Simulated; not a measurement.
## Cs2O: strain and displacement

```
CELL_PARAMETERS angstrom
2.12800 1.22860 6.33000
-2.12800 1.22860 6.33000
0.00000 -2.45720 6.33000
ATOMIC_POSITIONS crystal
Cs 0.25600 0.25600 0.25600
Cs 0.74400 0.74400 0.74400
O 0.00000 0.00000 0.00000
```

Atoms are numbered in the order listed.

The cell is COD entry 9009127, as deposited and not checked against the literature; nothing was relaxed.

No spin–orbit coupling, which matters for the heavy atoms here.

All numbers below come from DFT, LDA, all-electron LAPW, scalar-relativistic.

The runs use a Γ-centred 8×8×8 k mesh, Fermi–Dirac smearing of 0.03 eV, basis error target 1 meV/atom, no spin polarisation.

The unchanged cell is at -2.15 GPa.

x, y and z are the Cartesian axes of the cell as listed; fractional coordinates follow a strain, and an engineering shear is twice the off-diagonal strain component.

Question: One change gave: energy change under 1 meV/atom; stress change (xx, yy, zz, yz, xz, xy) -0.02, 0.09, 0.03, 0.18, 0.12, 0.07 GPa, compression positive; change of the force on Cs1 (-0.016, -0.024, -0.006) eV/Å; gap on the k mesh 0.95 → 0.92 eV. Which change was it?
A. equal xy, yz and zx engineering shear strains of -2 %
B. equal xy, yz and zx engineering shear strains of +1 %
C. equal xy, yz and zx engineering shear strains of -1 %
D. equal xy, yz and zx engineering shear strains of +2 %

Answer: A. For equal xy, yz and zx engineering shear strains of -1 %: energy change under 1 meV/atom; stress change (xx, yy, zz, yz, xz, xy) -0.02, 0.04, 0.01, 0.09, 0.06, 0.03 GPa, compression positive; change of the force on Cs1 (-0.007, -0.012, -0.002) eV/Å; gap on the k mesh 0.95 → 0.93 eV. For equal xy, yz and zx engineering shear strains of +1 %: energy change under 1 meV/atom; stress change (xx, yy, zz, yz, xz, xy) 0.04, -0.02, 0.01, -0.09, -0.06, -0.03 GPa, compression positive; change of the force on Cs1 (0.007, 0.011, -0.002) eV/Å; gap on the k mesh 0.95 → 0.94 eV. For equal xy, yz and zx engineering shear strains of +2 %: energy change under 1 meV/atom; stress change (xx, yy, zz, yz, xz, xy) 0.09, -0.03, 0.03, -0.17, -0.12, -0.06 GPa, compression positive; change of the force on Cs1 (0.014, 0.022, -0.006) eV/Å; gap on the k mesh 0.95 → 0.93 eV.

Cost: 5 timed runs behind this (inputs of 3 atoms) needed 67 s to 3.6 min of wall time each (median 3.5 min), on one thread of Arm Neoverse V1. Launch command: `dft run input.yaml --threads 1 --pin off --max-ram 4096MiB --backend cpu --events-out ev --progress --plain --runs-dir out`. The hosts were shared, and the program was a development build.
